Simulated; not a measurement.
Theory: DFT PBE, scalar-relativistic, plane waves, PAW. Settings: cutoff 420 eV, Γ-centred meshes spaced at most about 0.3 Å⁻¹, and about 0.25 Å⁻¹ or finer for metals (2π included), Gaussian smearing. No spin polarisation.

All energies are static (0 K, no zero-point motion).

Question: Which of these relaxed structures of BaGe₃ is the lowest in energy?
A.

Space group I4/mmm (No. 139). a = 4.664 Å, b = 4.664 Å, c = 9.244 Å, α = 90.00°, β = 90.00°, γ = 90.00°
| atom | site | symmetry | x | y | z |
| --- | --- | --- | --- | --- | --- |
| Ba | 2a | 4/mmm | 0.0000 | 0.0000 | 0.0000 |
| Ge | 2b | 4/mmm | 0.5000 | 0.5000 | 0.0000 |
| Ge | 4d | -4m2 | 0.5000 | 0.0000 | 0.2500 |

B.

Space group Pm-3m (No. 221). a = 4.639 Å, b = 4.639 Å, c = 4.639 Å, α = 90.00°, β = 90.00°, γ = 90.00°
```json
{"atom": "Ba", "site": "1a", "symmetry": "m-3m", "x": "0.0000", "y": "0.0000", "z": "0.0000"}
{"atom": "Ge", "site": "3c", "symmetry": "4/mm.m", "x": "0.0000", "y": "0.5000", "z": "0.5000"}
```

C.

Space group I4/mmm (No. 139). a = 7.881 Å, b = 7.881 Å, c = 12.877 Å, α = 90.00°, β = 90.00°, γ = 90.00°
| atom | site | symmetry | x | y | z |
| --- | --- | --- | --- | --- | --- |
| Ba | 4e | 4mm | 0.5000 | 0.5000 | 0.3269 |
| Ba | 4d | -4m2 | 0.5000 | 0.0000 | 0.2500 |
| Ge | 8i | m2m. | 0.0000 | 0.3399 | 0.0000 |
| Ge | 16m | ..m | 0.8203 | 0.8203 | 0.4003 |

D.

Space group P6/mmm (No. 191). a = 6.301 Å, b = 6.301 Å, c = 3.097 Å, α = 90.00°, β = 90.00°, γ = 120.00°
| atom | site | symmetry | x | y | z |
| --- | --- | --- | --- | --- | --- |
| Ba | 1b | 6/mmm | 0.0000 | 0.0000 | 0.5000 |
| Ge | 3g | mmm | 0.5000 | 0.0000 | 0.5000 |

Answer: C. The next of these, B, lies 267 meV/atom higher. Forms: C I4/mmm; B Cu3Au (L1_2) type, Pm-3m; A TiAl3 (D0_22) type, I4/mmm; D P6/mmm. Counting Ge atoms around Ba (those within 1.25 times the shortest such distance or 1.15 times the sum of covalent radii): C has Ba 12; B has Ba 12; A has Ba 12; D has Ba 6. C holds Ge–Ge pairs (shortest 2.52 Å) (bonds between like non-metal atoms; other contacts aren't counted). Origin: A, B and D, invented; C, reached from a Materials Project cell. The lowest form computed isn't among them: it has the Ni3Sn (D0_19) type, space group P6_3/mmc (No. 194), 25.9 Å³/atom, is reached from a Materials Project cell and lies 66 meV/atom below the best shown.

Cells relaxed within their symmetry can be saddle points. Some structure types and database cells were kept out of the candidates from the start, so a known form may be missing.
